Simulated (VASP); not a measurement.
SiC (Moissanite 3C):

```
CELL_PARAMETERS angstrom
0.00000 2.17900 2.17900
2.17900 0.00000 2.17900
2.17900 2.17900 0.00000
ATOMIC_POSITIONS crystal
Si 0.00000 0.00000 0.00000
C 0.75000 0.75000 0.75000
```

Program: VASP 6.6.1. Alike in all runs: task band structure; potentials or basis VASP PAW PBE potentials, release 64 (Si, C); no spin polarisation; cell as given; k mesh 10 × 10 × 10; cutoff (eV) 520; smearing fermi-dirac 0.05 eV.

**Question.** Order these runs on this cell by their band gap on the k mesh, lowest first.
A. level TPSS
B. level r2SCAN
C. level TB-mBJ

**Answer.** A (1.31 eV), B (1.72 eV), C (2.34 eV).

Cost: 3 timed runs behind this needed 17 to 62 s of wall time each, on one MPI rank of Intel Xeon 6975P-C (Granite Rapids) or Intel Xeon Platinum 8259CL (Skylake/Cascade Lake). Shared hosts.
